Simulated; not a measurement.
Runs of the program on Al2O3. The structure is orthorhombic, space group Cmc2_1 (No. 36). The conventional cell has a = 9.671 Å, b = 5.504 Å, c = 4.925 Å, α = 90.00°, β = 90.00°, γ = 90.00°. Al (site symmetry 1) is surrounded by 4 O at 1.68 to 1.80 Å. O (site symmetry m) is surrounded by 2 Al at 1.68 Å. O (site symmetry 1) is surrounded by 3 Al at 1.78 to 1.80 Å. Measurements of this composition are mostly on another form, of space group No. 167.

```tsv
task	level	cell	k mesh	cutoff (eV)	mesh quality	gap on the mesh (eV)	pressure (GPa)	relaxed volume (Å³/atom)	largest force (eV/Å)
single point	PBE	as given	3 × 3 × 3	420	coarse	(b)	4.6	-	0.17
single point	PBE	as given	6 × 6 × 6	300	not flagged	4.31	(a)	-	0.23
relaxation of cell and atoms	LDA	relaxed	6 × 6 × 6	420	not flagged	4.28	0.0	12.88	-
relaxation of cell and atoms	r2SCAN	relaxed	6 × 6 × 6	500	not flagged	(c)	0.0	13.13	-
```

Alike in all rows: potentials or basis built-in PAW; no spin polarisation; smearing fermi-dirac 0.05 eV.

Fill in the values left out.

(a) 5.2; (b) 4.35; (c) 4.97.

Caveats: some runs use coarse meshes; the plane-wave basis is chosen anew once the cell has moved, so the energies of steps on either side of that aren't comparable (some runs); the PAW data sets come from PBE, with cores solved anew for the run's functional, which leaves a small shift of forces and pressure (some runs); odd divisions of the mesh miss points on the zone boundary, where band edges often lie, so the gap on the mesh can be too wide (some runs); the pressure holds a Pulay correction of +20.8 GPa for the finite cutoff (some runs); the cutoff lies under the one recommended for these potentials (some runs).

A k mesh can miss the band edges.

Wall times with 10 atoms in the input: PBE single point (2 runs), 0.46 to 1.1 s each on 4 threads of AMD EPYC 9R45 (Zen 5); r2SCAN cell relaxation, 15 s on 4 threads of AMD EPYC 9R45 (Zen 5); LDA cell relaxation, 47 s on 4 threads of Arm Neoverse V1. Launch command: `dft run input.yaml --threads 4 --pin off --max-ram 11264MiB --backend cpu --events-out ev --progress --plain --runs-dir out`. Each time covers all that its run computed. The hosts were shared, and the program was a development build.
